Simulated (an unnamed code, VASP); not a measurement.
# MgF2 in VASP and in the unnamed code

```xyz
12
Lattice="4.7615 0.0000 0.0000 0.0000 4.7615 0.0000 0.0000 0.0000 4.7615" Properties=species:S:1:pos:R:3 pbc="T T T"
Mg    0.0000    0.0000    0.0000
Mg    2.3807    0.0000    2.3807
Mg    2.3807    2.3807    0.0000
Mg    0.0000    2.3807    2.3807
F     1.6432    1.6432    1.6432
F     0.7376    3.1183    4.0239
F     4.0239    0.7376    3.1183
F     3.1183    4.0239    0.7376
F     3.1183    3.1183    3.1183
F     4.0239    1.6432    0.7376
F     0.7376    4.0239    1.6432
F     1.6432    0.7376    4.0239
```

Alike in both runs: task relaxation of the atoms; functional PBE; k mesh 4 × 4 × 4; occupations fermi-dirac, width 0.02 eV; no spin polarisation.

|  | VASP | unnamed code |
| --- | --- | --- |
| version | VASP 6.6.1 | unnamed code |
| potentials or method | VASP PAW PBE potentials, release 64 (Mg, F) | plane-wave PAW, scalar-relativistic |
| plane-wave cutoff (eV) | 520 | 420 |
| valence electrons in the cell | 64 | 96 |

```tsv
	VASP	unnamed code	unnamed code less VASP
gap on the k mesh at the Fermi level, each at its own relaxed structure (eV)	7.89	7.94	+0.043
```

The two sets of potentials don't hold the same shells in valence. The unnamed code warned: «stress_scf_threshold_loose».

Caveats: the relaxation stopped at its first step, so nothing moved.

Run times:

|  | VASP | unnamed code |
| --- | --- | --- |
| wall time | not given | 9.8 s |
| run on | 1 core | 1 thread |
| processor | Intel Xeon 6975P-C (Granite Rapids) | Arm Neoverse V1 |
| launch command | `mpirun -np 1 vasp_std > vasp.out` | `dft run input.yaml --threads 1 --pin off --max-ram 2560MiB --backend cpu --events-out ev --progress --plain --runs-dir out` |

Each run was timed once on a shared host, so it is rough. The unnamed code's time covers its whole relaxation, of 2 steps. The unnamed code was a development build. These times show the scale of the cost.
